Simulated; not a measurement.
# YSi (Cmcm): settings compared

One crystal, YSi, is run at these levels: LDA, LDA+U; tasks: relaxation of cell and atoms.

All numbers are computed with an electronic-structure code; they aren't measurements. Logs are shortened: lines on timing, memory, paths and dates and some standing lists are left out, and cuts for length are marked.

## (1) Starting point

It takes space group Cmcm (No. 63, orthorhombic). Conventional cell: a = 4.287 Å, b = 10.568 Å, c = 3.834 Å, α = 90.00°, β = 90.00°, γ = 90.00°. Y (site symmetry m2m) has 7 Si at 2.96 to 3.13 Å as nearest neighbours. Si (site symmetry m2m) is surrounded by 2 Si at 2.49 Å.

The cell is a database's computed one.

## (2) Relaxation of cell and atoms, LDA

input.yaml

```yaml
crystal:
  lattice:
    - [2.1432990152, -5.2837738283, 0.0]
    - [2.1432990152, 5.2837738283, 0.0]
    - [0.0, 0.0, 3.83365494]
  atoms:
    - { symbol: "Y", position: [0.85937218, 0.14062782, 0.25] }
    - { symbol: "Y", position: [0.14062782, 0.85937218, 0.75] }
    - { symbol: Si, position: [0.57552388, 0.42447612, 0.25] }
    - { symbol: Si, position: [0.42447612, 0.57552388, 0.75] }
hamiltonian:
  xc: lda
  pseudopotentials: { kind: paw }
kpoints:
  mp_grid: { grid: [7, 7, 7] }
scf:
  occupations: { method: fermi_dirac, width: 0.05 }
output:
  forces: true
  stress: true
relax:
  f_tol: 0.01
  max_steps: 40
  cell: { stress_tol: 0.05 }
```

Potentials or basis: built-in PAW.

Launch:

```
$ dft run input.yaml --threads 2 --pin off --max-ram 5120MiB --backend cpu --events-out ev --progress --plain --runs-dir out
```

The program printed:

```text
Warning: RAYON_NUM_THREADS=2 ignored (pool sized by the plan → 2); use --threads N
Engine: dft, x86_64-unknown-linux-gnu
Pseudopotentials: kind: paw
Pseudopotential: Y, paw, valence charge 11, recommended cutoff 420 eV (normal), Y.paw
Pseudopotential: Si, paw, valence charge 4, recommended cutoff 420 eV (normal), Si.paw
Functional definition: SPW92
  exchange = slater_x
  correlation = pw_c
Crystal: 4 atoms, lattice volume = 86.830 Å³
Basis set: ecut = 420 eV, 1711 PW (Γ)
Bands: 19, of which v1, the nominal top of the filled ones, is band 15 counted from 1 (14 counted from 0)
Symmetry: 8 space group operations
Space group: Cmcm (ITA 63), of the structure as read, at distance tolerance 4.4e-5 Å
k-points: 64 of 343
Non-local potential: Y, projectors of the file, l = 0: 3, l = 1: 2, l = 2: 2, l = 3: 1
Non-local potential: Si, projectors of the file, l = 0: 2, l = 1: 2, l = 2: 2
PAW form: soft (Blöchl's): semilocal exchange-correlation on the pseudo side does not see the compensation charge
PAW frozen core: Y, regenerated for the run's functional, and the local potential with it (the file was generated under x = pbe(κ = 0.804, μ = 0.2195149727645171), c = pbe(β = 0.06672455060314922))
PAW frozen core: Si, regenerated for the run's functional, and the local potential with it (the file was generated under x = pbe(κ = 0.804, μ = 0.2195149727645171), c = pbe(β = 0.06672455060314922))
PAW one-centre angular grid: Y, 590 points (default); XC on 64 Gauss nodes
PAW one-centre angular grid: Si, 110 points (default); XC on 64 Gauss nodes
Initial density: superposition of atomic densities (neutral atoms: chi_scale 0, normalization atom), corrected by the library's trained network
Initial wavefunctions: pseudopotential atomic-orbital guess
Functional: x = slater, c = lda
SCF iter   1: F=—  HF=-8712.094946 eV  |F-HF|=—  |Δ(HF+E_count)|=         —  Δρ=5.20e-3  dr2=1.33e-2  ethr=1.77e-3  ⟨swp⟩=5.9  Hψ=6378  notcnv=0
preconditioner: auto → Kerker (q_TF=auto, 2.285 Å⁻¹)  [metal: Δε(μ)=0.015 eV  Ē_g=5.510 eV  σ=0.050 eV  W_gap=0.08  n_scr=20 (ndim 8)  ℏωp=14.9 eV  f_vac=0.000  D(μ)=3.14/eV (n_scr^D=26)]
SCF iter   2: F=—  HF=-8712.092244 eV  |F-HF|=—  |Δ(HF+E_count)|=   2.70e-3  Δρ=2.95e-3  dr2=4.88e-3  ethr=4.42e-5  ⟨swp⟩=1.4  Hψ=1760  notcnv=0
SCF iter   3: F=—  HF=-8712.091351 eV  |F-HF|=—  |Δ(HF+E_count)|=   8.93e-4  Δρ=3.78e-4  dr2=1.42e-4  ethr=1.63e-5  ⟨swp⟩=2.5  Hψ=2191  notcnv=0
SCF iter   4: F=—  HF=-8712.091314 eV  |F-HF|=—  |Δ(HF+E_count)|=   3.68e-5  Δρ=5.94e-5  dr2=4.01e-6  ethr=4.72e-7  ⟨swp⟩=2.9  Hψ=2263  notcnv=0
SCF iter   5: F=—  HF=-8712.091316 eV  |F-HF|=—  |Δ(HF+E_count)|=   2.25e-6  Δρ=1.85e-5  dr2=2.56e-7  ethr=1.34e-8  ⟨swp⟩=2.7  Hψ=1951  notcnv=0
SCF iter   6: F=-8712.091316 eV  HF=-8712.091316 eV  |F-HF|=3.31e-9  |Δ(HF+E_count)|=   1.01e-8  Δρ=3.45e-6  dr2=1.37e-8  ethr=3.33e-10  ⟨swp⟩=4.0  Hψ=3864  notcnv=0
SCF 1 converged in 6 iterations: F = -8712.091316 eV  dr2 = 1.37e-8
relax step   1: F+E_penalty+E_count = -8712.09131632 eV  Δ(F+E_penalty+E_count) = +0.000e0 eV  max|allowed force component| = 9.853e-2 eV/Å  Δτ_max = 0.0000 Å  P = -4.816 GPa  Ω = 86.830 Å³  (6 SCF iters, dr2 threshold 1.00e-7 eV, accepted)
Crystal: 4 atoms, lattice volume = 77.938 Å³
Basis set: ecut = 420 eV, 1527 PW (Γ)
Initial density: handed on by an earlier stage of this run
Initial wavefunctions: those handed on with the density
iter 1 solved again at ethr=1.51e-5 eV; its pass at ethr=3.10e-3 eV (dr2=4.54e-3 eV) is discarded
SCF iter   1: F=—  HF=-8712.070412 eV  |F-HF|=—  |Δ(HF+E_count)|=         —  Δρ=2.33e-3  dr2=4.64e-3  ethr=1.51e-5  ⟨swp⟩=2.9  Hψ=8976  notcnv=0
preconditioner: auto → Kerker (q_TF=auto, 2.327 Å⁻¹)  [metal: Δε(μ)=0.038 eV  Ē_g=5.770 eV  σ=0.050 eV  W_gap=0.18  n_scr=12 (ndim 8)  ℏωp=15.7 eV  f_vac=0.000  D(μ)=2.74/eV (n_scr^D=26)]
SCF iter   2: F=—  HF=-8712.068823 eV  |F-HF|=—  |Δ(HF+E_count)|=   1.59e-3  Δρ=1.45e-3  dr2=1.86e-3  ethr=1.51e-5  ⟨swp⟩=1.0  Hψ=1216  notcnv=0
SCF iter   3: F=—  HF=-8712.068036 eV  |F-HF|=—  |Δ(HF+E_count)|=   7.87e-4  Δρ=1.96e-4  dr2=4.38e-5  ethr=6.18e-6  ⟨swp⟩=2.0  Hψ=1623  notcnv=0
SCF iter   4: F=—  HF=-8712.068026 eV  |F-HF|=—  |Δ(HF+E_count)|=   1.02e-5  Δρ=3.88e-5  dr2=2.35e-6  ethr=1.46e-7  ⟨swp⟩=2.1  Hψ=1697  notcnv=0
SCF iter   5: F=-8712.068026 eV  HF=-8712.068026 eV  |F-HF|=5.03e-8  |Δ(HF+E_count)|=   6.52e-7  Δρ=8.57e-6  dr2=9.78e-8  ethr=1.33e-9  ⟨swp⟩=4.4  Hψ=3908  notcnv=0
SCF 2 converged in 5 iterations: F = -8712.068026 eV  dr2 = 9.78e-8
relax step   2: F+E_penalty+E_count = -8712.06802558 eV  Δ(F+E_penalty+E_count) = +2.329e-2 eV  max|allowed force component| = 4.147e-1 eV/Å  Δτ_max = 0.0422 Å  P = +6.249 GPa  Ω = 77.938 Å³  energy of the carried Pulay correction = +1.110e-3 eV  (5 SCF iters, dr2 threshold 4.00e-7 eV, rejected (line search))
Crystal: 4 atoms, lattice volume = 82.829 Å³
Basis set: ecut = 420 eV, 1639 PW (Γ)
iter 1 solved again at ethr=1.00e-5 eV; its pass at ethr=3.10e-3 eV (dr2=3.01e-3 eV) is discarded
SCF iter   1: F=—  HF=-8712.163625 eV  |F-HF|=—  |Δ(HF+E_count)|=         —  Δρ=1.52e-3  dr2=2.95e-3  ethr=1.00e-5  ⟨swp⟩=1.8  Hψ=8318  notcnv=0
preconditioner: auto → Kerker (q_TF=auto, 2.303 Å⁻¹)  [metal: Δε(μ)=0.019 eV  Ē_g=5.644 eV  σ=0.050 eV  W_gap=0.10  n_scr=12 (ndim 8)  ℏωp=15.3 eV  f_vac=0.000  D(μ)=2.96/eV (n_scr^D=26)]
SCF iter   2: F=—  HF=-8712.162876 eV  |F-HF|=—  |Δ(HF+E_count)|=   7.50e-4  Δρ=9.53e-4  dr2=1.17e-3  ethr=9.83e-6  ⟨swp⟩=1.0  Hψ=1216  notcnv=0
SCF iter   3: F=—  HF=-8712.162488 eV  |F-HF|=—  |Δ(HF+E_count)|=   3.87e-4  Δρ=1.07e-4  dr2=1.02e-5  ethr=3.90e-6  ⟨swp⟩=2.0  Hψ=1645  notcnv=0
SCF iter   4: F=—  HF=-8712.162488 eV  |F-HF|=—  |Δ(HF+E_count)|=   3.52e-7  Δρ=2.64e-5  dr2=7.26e-7  ethr=3.41e-8  ⟨swp⟩=2.5  Hψ=1984  notcnv=0
SCF iter   5: F=—  HF=-8712.162489 eV  |F-HF|=—  |Δ(HF+E_count)|=   6.87e-7  Δρ=4.73e-6  dr2=3.46e-8  ethr=2.42e-9  ⟨swp⟩=1.9  Hψ=1706  notcnv=0
SCF iter   6: F=—  HF=-8712.162489 eV  |F-HF|=—  |Δ(HF+E_count)|=   4.96e-9  Δρ=1.00e-6  dr2=1.54e-9  ethr=1.15e-10  ⟨swp⟩=2.0  Hψ=1527  notcnv=0
SCF iter   7: F=-8712.162489 eV  HF=-8712.162489 eV  |F-HF|=3.64e-12  |Δ(HF+E_count)|=  3.02e-10  Δρ=1.48e-7  dr2=1.93e-11  ethr=1.00e-12  ⟨swp⟩=3.6  Hψ=5040  notcnv=0
SCF 3 converged in 7 iterations: F = -8712.162489 eV  dr2 = 1.93e-11
relax step   3: F+E_penalty+E_count = -8712.16248852 eV  Δ(F+E_penalty+E_count) = -7.117e-2 eV  max|allowed force component| = 4.005e-2 eV/Å  Δτ_max = 0.0113 Å  P = -0.562 GPa  Ω = 82.829 Å³  energy of the carried Pulay correction = +4.849e-4 eV  (7 SCF iters, accepted)
Crystal: 4 atoms, lattice volume = 82.331 Å³
Basis set: ecut = 420 eV, 1615 PW (Γ)
iter 1 solved again at ethr=4.32e-7 eV; its pass at ethr=3.10e-3 eV (dr2=1.30e-4 eV) is discarded
SCF iter   1: F=—  HF=-8712.163543 eV  |F-HF|=—  |Δ(HF+E_count)|=         —  Δρ=3.36e-4  dr2=1.38e-4  ethr=4.32e-7  ⟨swp⟩=2.6  Hψ=7899  notcnv=0
preconditioner: auto → Kerker (q_TF=auto, 2.306 Å⁻¹)  [metal: Δε(μ)=0.019 eV  Ē_g=5.661 eV  σ=0.050 eV  W_gap=0.10  n_scr=12 (ndim 8)  ℏωp=15.3 eV  f_vac=0.000  D(μ)=3.06/eV (n_scr^D=26)]
SCF iter   2: F=—  HF=-8712.163514 eV  |F-HF|=—  |Δ(HF+E_count)|=   2.87e-5  Δρ=1.97e-4  dr2=4.95e-5  ethr=4.32e-7  ⟨swp⟩=1.0  Hψ=1224  notcnv=0
SCF iter   3: F=—  HF=-8712.163499 eV  |F-HF|=—  |Δ(HF+E_count)|=   1.54e-5  Δρ=2.46e-5  dr2=1.19e-6  ethr=1.65e-7  ⟨swp⟩=2.5  Hψ=1757  notcnv=0
SCF iter   4: F=-8712.163499 eV  HF=-8712.163499 eV  |F-HF|=2.46e-8  |Δ(HF+E_count)|=   3.59e-7  Δρ=7.50e-6  dr2=5.69e-8  ethr=1.33e-9  ⟨swp⟩=4.0  Hψ=3893  notcnv=0
SCF 4 converged in 4 iterations: F = -8712.163499 eV  dr2 = 5.69e-8
relax step   4: F+E_penalty+E_count = -8712.16349864 eV  Δ(F+E_penalty+E_count) = -1.010e-3 eV  max|allowed force component| = 1.273e-2 eV/Å  Δτ_max = 0.0062 Å  P = +0.024 GPa  Ω = 82.331 Å³  energy of the carried Pulay correction = +5.468e-4 eV  (4 SCF iters, dr2 threshold 4.00e-7 eV, accepted)
Crystal: 4 atoms, lattice volume = 82.354 Å³
iter 1 solved again at ethr=5.57e-8 eV; its pass at ethr=3.10e-3 eV (dr2=1.67e-5 eV) is discarded
SCF iter   1: F=—  HF=-8712.163588 eV  |F-HF|=—  |Δ(HF+E_count)|=         —  Δρ=1.43e-4  dr2=2.33e-5  ethr=5.57e-8  ⟨swp⟩=2.8  Hψ=7768  notcnv=0
preconditioner: auto → Kerker (q_TF=auto, 2.306 Å⁻¹)  [metal: Δε(μ)=0.025 eV  Ē_g=5.659 eV  σ=0.050 eV  W_gap=0.12  n_scr=12 (ndim 8)  ℏωp=15.3 eV  f_vac=0.000  D(μ)=3.03/eV (n_scr^D=26)]
SCF iter   2: F=—  HF=-8712.163583 eV  |F-HF|=—  |Δ(HF+E_count)|=   5.04e-6  Δρ=8.58e-5  dr2=8.43e-6  ethr=5.57e-8  ⟨swp⟩=1.1  Hψ=1253  notcnv=0
SCF iter   3: F=—  HF=-8712.163580 eV  |F-HF|=—  |Δ(HF+E_count)|=   3.06e-6  Δρ=1.13e-5  dr2=1.68e-7  ethr=2.81e-8  ⟨swp⟩=2.8  Hψ=1968  notcnv=0
SCF iter   4: F=-8712.163580 eV  HF=-8712.163580 eV  |F-HF|=6.80e-10  |Δ(HF+E_count)|=   4.77e-8  Δρ=3.16e-6  dr2=6.35e-9  ethr=2.31e-10  ⟨swp⟩=4.0  Hψ=3865  notcnv=0
SCF 5 converged in 4 iterations: F = -8712.163580 eV  dr2 = 6.35e-9
relax step   5: F+E_penalty+E_count = -8712.16357972 eV  Δ(F+E_penalty+E_count) = -8.109e-5 eV  max|allowed force component| = 9.656e-3 eV/Å  Δτ_max = 0.0013 Å  P = -0.000 GPa  Ω = 82.354 Å³  energy of the carried Pulay correction = +5.439e-4 eV  (4 SCF iters, dr2 threshold 6.92e-8 eV, accepted)
Crystal: 4 atoms, lattice volume = 82.358 Å³
iter 1 solved again at ethr=2.05e-8 eV; its pass at ethr=3.10e-3 eV (dr2=6.16e-6 eV) is discarded
SCF iter   1: F=—  HF=-8712.163611 eV  |F-HF|=—  |Δ(HF+E_count)|=         —  Δρ=6.16e-5  dr2=6.47e-6  ethr=2.05e-8  ⟨swp⟩=2.4  Hψ=7695  notcnv=0
preconditioner: auto → Kerker (q_TF=auto, 2.306 Å⁻¹)  [metal: Δε(μ)=0.023 eV  Ē_g=5.659 eV  σ=0.050 eV  W_gap=0.12  n_scr=12 (ndim 8)  ℏωp=15.3 eV  f_vac=0.000  D(μ)=3.02/eV (n_scr^D=26)]
SCF iter   2: F=—  HF=-8712.163610 eV  |F-HF|=—  |Δ(HF+E_count)|=   1.13e-6  Δρ=3.69e-5  dr2=2.42e-6  ethr=2.05e-8  ⟨swp⟩=1.0  Hψ=1217  notcnv=0
SCF iter   3: F=—  HF=-8712.163609 eV  |F-HF|=—  |Δ(HF+E_count)|=   7.86e-7  Δρ=4.81e-6  dr2=5.45e-8  ethr=8.07e-9  ⟨swp⟩=2.0  Hψ=1582  notcnv=0
SCF iter   4: F=-8712.163609 eV  HF=-8712.163609 eV  |F-HF|=6.37e-10  |Δ(HF+E_count)|=   2.16e-8  Δρ=1.59e-6  dr2=1.96e-9  ethr=6.50e-11  ⟨swp⟩=4.0  Hψ=3836  notcnv=0
SCF 6 converged in 4 iterations: F = -8712.163609 eV  dr2 = 1.96e-9
relax step   6: F+E_penalty+E_count = -8712.16360894 eV  Δ(F+E_penalty+E_count) = -2.922e-5 eV  max|allowed force component| = 1.979e-3 eV/Å  Δτ_max = 0.0008 Å  P = -0.002 GPa  Ω = 82.358 Å³  energy of the carried Pulay correction = +5.434e-4 eV  (4 SCF iters, dr2 threshold 1.95e-8 eV, accepted)
Initial wavefunctions: pseudopotential atomic-orbital guess (no wavefunctions were taken with the density)
iter 1 solved again at ethr=1.42e-7 eV; its pass at ethr=3.10e-3 eV (dr2=4.26e-5 eV) is discarded
SCF iter   1: F=—  HF=-8712.163168 eV  |F-HF|=—  |Δ(HF+E_count)|=         —  Δρ=2.88e-5  dr2=6.76e-8  ethr=1.42e-7  ⟨swp⟩=3.0  Hψ=9874  notcnv=0
preconditioner: auto → Kerker (q_TF=auto, 2.306 Å⁻¹)  [metal: Δε(μ)=0.023 eV  Ē_g=5.658 eV  σ=0.050 eV  W_gap=0.11  n_scr=12 (ndim 8)  ℏωp=15.3 eV  f_vac=0.000  D(μ)=3.02/eV (n_scr^D=26)]
SCF iter   2: F=—  HF=-8712.163170 eV  |F-HF|=—  |Δ(HF+E_count)|=   1.94e-6  Δρ=1.49e-5  dr2=1.81e-8  ethr=2.25e-10  ⟨swp⟩=2.0  Hψ=1692  notcnv=0
SCF iter   3: F=—  HF=-8712.163170 eV  |F-HF|=—  |Δ(HF+E_count)|=   6.08e-8  Δρ=4.39e-7  dr2=9.22e-11  ethr=6.05e-11  ⟨swp⟩=2.0  Hψ=2179  notcnv=0
SCF iter   4: F=-8712.163170 eV  HF=-8712.163170 eV  |F-HF|=5.46e-12  |Δ(HF+E_count)|=  1.82e-12  Δρ=8.90e-8  dr2=6.10e-12  ethr=1.00e-12  ⟨swp⟩=4.0  Hψ=3865  notcnv=0
SCF 7 converged in 4 iterations: F = -8712.163170 eV  dr2 = 6.10e-12
relax step   7: F+E_penalty+E_count = -8712.16317016 eV  Δ(F+E_penalty+E_count) = +4.388e-4 eV  max|allowed force component| = 2.016e-3 eV/Å  Δτ_max = 0.0000 Å  P = -0.010 GPa  Ω = 82.358 Å³  stress off target by 1.13e-2 GPa  SCF on the basis re-selected at this cell (its energy is not comparable with the rows above)  (4 SCF iters)
basis re-selected at this cell: Δ(F+E_penalty+E_count) = +4.388e-4 eV, ΔP = -0.007 GPa vs the last step (what re-selecting the basis moved, of the pressure what is left beyond the Pulay correction that the steps carried, after the strain that the cell walked since its last selection, with what the two solves' SCF thresholds leave and, on support functions, any second-order correction that the steps lacked; it is no measure of the basis error at this ecutwfc). This SCF's stress stands 1.13e-2 GPa from its target on what of the cell is left free (relax.cell.stress_tol is 5.00e-2 GPa) and its largest allowed force component is 2.02e-3 eV/Å (relax.f_tol is 1.00e-2 eV/Å): within both
SCF converged after 4 iterations
Free energy (F): -8712.163170 eV
Harris-Foulkes:  -8712.163170 eV  (|F-HF|=5.46e-12)
Internal energy: -8712.139540 eV  (E = F + TS)
E sigma→0 (E₀):  -8712.151355 eV
Entropy (-TS):   -0.023630 eV (-5.908 meV/atom)
Fermi energy:    10.869247 eV
--- Per-component energies (eV) ---
  E_band       = -158.650897
  E_kinetic    = 699.542230
  E_local      = -1158.598742  (includes V_loc(G=0)·N_el)
  E_nonlocal   = 161.474638
  E_hartree    = 377.551422
  E_xc         = -457.491604
  E_vxc        = -497.166237  (∫ρ·V_xc dr)
  E_paw        = -6421.114431  (= ΣΔE_a)
  E_vpaw       = -119.005602  (= ΣTr[D̂ρ^β])
  E_aug_tail   = 0.000015  (compensation charges beyond the density's cutoff)
  E_ewald      = -1914.330901
  E_core_change = 0.827833  (= ΣΔE_core)
  E_smearing   = -0.023630  (= −TS)
  E_closure    = -0.000000  (closes the sum)
  Σ components = -8712.163170   (vs F -8712.163170, Δ=0.00e0)
--- Forces (eV/Å), atoms counted from 1 ---
  atom   1  Y      0.00000000     0.00201642    -0.00000000
  atom   2  Y      0.00000000    -0.00201642     0.00000000
  atom   3  Si     0.00000000    -0.00125964    -0.00000000
  atom   4  Si     0.00000000     0.00125964     0.00000000
  max |Σ_I F_I| component: 2.17e-19 eV/Å
--- Stress (GPa, compression-positive) ---
       -0.011329      -0.000000       0.000000
       -0.000000      -0.010689       0.000000
        0.000000       0.000000      -0.006777
  P = ⅓ Tr σ = -0.0096 GPa (-0.096 kbar)
--- Relaxed structure (6 steps of the walk, 5 accepted, 1 SCFs on fresh bases) ---
  F+E_penalty+E_count = -8712.16317016 eV   max|allowed force component| = 2.016e-3 eV/Å   (the final SCF, on the basis selected at the relaxed cell)
  cell:  # Å, volume = 82.3582 Å³
    - [2.099238365672271, -5.186125972375956, 0.0]
    - [2.099238365672271, 5.186125972375956, 0.0]
    - [0.0, 0.0, 3.7824403544876843]
  atoms:
    - { symbol: Y, position: [0.8597372166580374, 0.14026278334196263, 0.25] }
    - { symbol: Y, position: [0.14026278334196263, 0.8597372166580374, 0.75] }
    - { symbol: Si, position: [0.5761761585748205, 0.4238238414251794, 0.25] }
    - { symbol: Si, position: [0.4238238414251794, 0.5761761585748205, 0.75] }
```

It took 40 s on 2 threads of Intel Xeon at 2.50GHz (Skylake/Cascade Lake), shared host; peak memory 0.44 GiB.

Results:

```yaml
Free_energy: -8712.1632 eV
Relaxed_volume: 20.59 Å³/atom
Relaxed_cell: a = 5.595 Å, b = 5.595 Å, c = 3.782 Å, α = 90.00°, β = 90.00°, γ = 135.93°
Space_group_after_relaxing_to_0.05_Å: Cmcm (No. 63)
Energy_gained_by_relaxing: 18.0 meV/atom
Ionic_steps: 6
Pressure_after_relaxing: 0.0 GPa
```

Forces on the atoms (eV/Å):
```
Y    0.000  0.002  0.000
Y    0.000 -0.002  0.000
Si   0.000 -0.001  0.000
Si   0.000  0.001  0.000
```

Step by step:
```csv
step,energy change (eV),largest force (eV/Å),volume (Å³)
1,0.0000,0.0985,86.83
2,-0.0712,0.0400,82.83
3,-0.0722,0.0127,82.33
4,-0.0723,0.0097,82.35
5,-0.0723,0.0020,82.36
6,-0.0719,0.0020,82.36
```

Final structure:
```yaml
crystal:
  lattice:
    - [2.09924, -5.18613, 0.00000]
    - [2.09924, 5.18613, 0.00000]
    - [0.00000, 0.00000, 3.78244]
  atoms:
    - { symbol: Y, position: [0.85974, 0.14026, 0.25000] }
    - { symbol: Y, position: [0.14026, 0.85974, 0.75000] }
    - { symbol: Si, position: [0.57618, 0.42382, 0.25000] }
    - { symbol: Si, position: [0.42382, 0.57618, 0.75000] }
```

Caveat: the plane-wave basis is chosen anew once the cell has moved, so the energies of steps on either side of that aren't comparable; the PAW data sets come from PBE, with cores solved anew for the run's functional, which leaves a small shift of forces and pressure.

[end of part 1 of 2]
